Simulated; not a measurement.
## SCF questions for NiS

NiS is taken in the coordinates of a database entry, unrelaxed (space group R3m), 6 atoms in the cell. Forces or pressure are large there, so the entry is far from the computed equilibrium and may be faulty or of a sample under other conditions. Source: COD entry 1011038, which need not be the ambient phase.

```yaml
crystal:
  lattice:
    - [4.79858, 2.77046, 1.05254]
    - [-4.79858, 2.77046, 1.05254]
    - [0.00000, -5.54092, 1.05254]
  atoms:
    - { symbol: Ni, position: [0.00000, 0.67000, 0.00000] }
    - { symbol: Ni, position: [0.67000, 0.00000, 0.00000] }
    - { symbol: Ni, position: [0.00000, 0.00000, 0.67000] }
    - { symbol: S, position: [0.57000, 0.30000, 0.30000] }
    - { symbol: S, position: [0.30000, 0.30000, 0.57000] }
    - { symbol: S, position: [0.30000, 0.57000, 0.30000] }
```

Atoms are numbered from 1 in the order listed.

All numbers below come from DFT, PBE, PAW, plane waves, scalar-relativistic.

```
Plane-wave cutoff : 420 eV
k-point mesh      : 6×6×6 (Γ-centred)
Occupations       : Fermi–Dirac smearing, 0.1 eV
Spin              : off
```

The starting density is a sum of atomic densities corrected by a trained network, so it is already close to self-consistency.

Spin is off, though the compound may be magnetic.

Default run: converged in 8 iterations, with no gap on the k-mesh. The search for lower states is off, and runs that name a mixer don't switch to direct minimisation.

(1) Change to fixed occupations (limit 80 iterations). Does it converge, and to what?

(2) Outcome with linear mixing, β 0.4, Kerker (limit 80 iterations)?

(3) Outcome with Broyden, β 0.5, preconditioner Kerker scaled by the density of states (limit 80 iterations)?

(4) Change to MSR1 mixing, preconditioner none (limit 80 iterations). Does it converge, and to what?

(5) Outcome with linear mixing, β 0.7, no preconditioner (limit 80 iterations)?

(6) Rank these settings by the iterations they needed, fewest first.
A. MSR1 mixing, preconditioner none
B. linear mixing, β 0.4, Kerker
C. Broyden, β 0.5, preconditioner Kerker scaled by the density of states

Answers

(1) Converged in 8 iterations: free energy shifted by +30.9 meV/atom, zero-width estimate shifted by +16.8 meV/atom, but the bands overlap, so whole fillings don't suit this cell, forces change by up to 0.055 eV/Å, pressure 5.2 GPa against 5.1.

(2) Converged in 77 iterations: the same free energy.

(3) Converged in 12 iterations: the same free energy.

(4) Converged in 8 iterations: the same free energy.

(5) Cut off at the time limit after 45 iterations. The run falls into a cycle of 2 steps and the residual stays around 5e+03 eV: the energy estimate swings by 1100 eV, as each step overshoots and the next one undoes it.

(6) A (8), C (12), B (77).

Cost: 6 timed runs behind this (inputs of 6 atoms; 1 unconverged or failed) lasted 6.3 s to 3.1 min of wall time each (median 8.6 s), on 2 threads of Arm Neoverse V1. Launch command: `dft run input.yaml --threads 2 --pin off --max-ram 5120MiB --backend cpu --events-out ev --progress --plain --runs-dir out`. The hosts were shared, so the times are rough. The program was a development build.
